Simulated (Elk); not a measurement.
# DyCu: computed DOS

```
CELL_PARAMETERS angstrom
3.46000 0.00000 0.00000
0.00000 3.46000 0.00000
0.00000 0.00000 3.46000
ATOMIC_POSITIONS crystal
Dy 0.50000 0.50000 0.50000
Cu 0.00000 0.00000 0.00000
```

The geometry is COD entry 1524193, unchecked; take it as a test cell.

Where the f shell is localised, expect the real compound to differ from this run without U.

Runs of this kind can end on a higher state of the open shell or of the magnetic order, so this needn't be the ground state of the method.

No spin–orbit coupling, which matters for the heavy atoms here.

The calculation used Elk 11.2.3 with local patches, DFT, PBE, all-electron APW+lo, Dirac cores, scalar-relativistic bands.

Settings: a Γ-centred 8×8×8 k mesh, Fermi–Dirac smearing of 0.0544 eV, R·Kmax = 8 on the mean sphere radius, lmax = 10, spin-polarised from start moments Dy1 up, ending with a cell moment of 4.79 μB; no run of a second program bears this one out, and levels, gaps and moments can depend on Elk's basis and start.

States per eV and cell, averaged over 0.6 eV, from -5.5 to 3.5 eV, with energies (bin centres) from the Fermi level; empty bins are left out. The partial columns, the largest 4 alone, are parts inside the muffin-tin spheres by angular momentum, or the part between the spheres (interstitial), summed over atoms of an element and both spins.

```json
{"E (eV)": "-5.3", "spin-up": "0.13", "spin-down": "0.10", "Dy f": "0.00", "Cu d": "0.00", "interstitial": "0.12", "Dy d": "0.00"}
{"E (eV)": "-4.8", "spin-up": "0.20", "spin-down": "0.16", "Dy f": "0.00", "Cu d": "0.02", "interstitial": "0.17", "Dy d": "0.01"}
{"E (eV)": "-4.2", "spin-up": "0.64", "spin-down": "0.40", "Dy f": "0.08", "Cu d": "0.19", "interstitial": "0.38", "Dy d": "0.06"}
{"E (eV)": "-3.6", "spin-up": "7.21", "spin-down": "1.61", "Dy f": "5.20", "Cu d": "2.30", "interstitial": "0.75", "Dy d": "0.18"}
{"E (eV)": "-3.0", "spin-up": "8.46", "spin-down": "5.77", "Dy f": "3.57", "Cu d": "9.27", "interstitial": "0.91", "Dy d": "0.23"}
{"E (eV)": "-2.4", "spin-up": "5.31", "spin-down": "1.88", "Dy f": "3.12", "Cu d": "3.33", "interstitial": "0.40", "Dy d": "0.09"}
{"E (eV)": "-1.9", "spin-up": "0.50", "spin-down": "0.44", "Dy f": "0.06", "Cu d": "0.42", "interstitial": "0.20", "Dy d": "0.08"}
{"E (eV)": "-1.3", "spin-up": "0.28", "spin-down": "0.21", "Dy f": "0.03", "Cu d": "0.09", "interstitial": "0.18", "Dy d": "0.07"}
{"E (eV)": "-0.7", "spin-up": "0.70", "spin-down": "1.21", "Dy f": "0.56", "Cu d": "0.17", "interstitial": "0.58", "Dy d": "0.26"}
{"E (eV)": "-0.1", "spin-up": "0.67", "spin-down": "4.69", "Dy f": "4.15", "Cu d": "0.17", "interstitial": "0.51", "Dy d": "0.25"}
{"E (eV)": "0.5", "spin-up": "0.81", "spin-down": "4.15", "Dy f": "3.59", "Cu d": "0.14", "interstitial": "0.56", "Dy d": "0.42"}
{"E (eV)": "1.0", "spin-up": "0.92", "spin-down": "4.26", "Dy f": "3.30", "Cu d": "0.16", "interstitial": "0.75", "Dy d": "0.68"}
{"E (eV)": "1.6", "spin-up": "0.39", "spin-down": "0.99", "Dy f": "0.22", "Cu d": "0.08", "interstitial": "0.44", "Dy d": "0.49"}
{"E (eV)": "2.2", "spin-up": "0.88", "spin-down": "0.37", "Dy f": "0.02", "Cu d": "0.06", "interstitial": "0.41", "Dy d": "0.61"}
{"E (eV)": "2.8", "spin-up": "0.87", "spin-down": "0.87", "Dy f": "0.05", "Cu d": "0.08", "interstitial": "0.55", "Dy d": "0.83"}
{"E (eV)": "3.3", "spin-up": "0.75", "spin-down": "0.93", "Dy f": "0.06", "Cu d": "0.08", "interstitial": "0.52", "Dy d": "0.76"}
```

(1) Which of the resolved shells contributes most within 0.3 eV of the Fermi level?

(2) Where is the centre of the filled Dy f states between -15 eV and the top of the filled states?

## Answers

(1) Dy f, with 75 % of all states there; Dy d follows with 6 %.

(2) -2.50 eV from the Fermi level.

Run time: the Elk run behind this (2 atoms in its input) needed 3.8 min of wall time on one thread of Arm Neoverse V1. Launch command: `OMP_NUM_THREADS=1 elk`. The host was shared, so the time is rough.
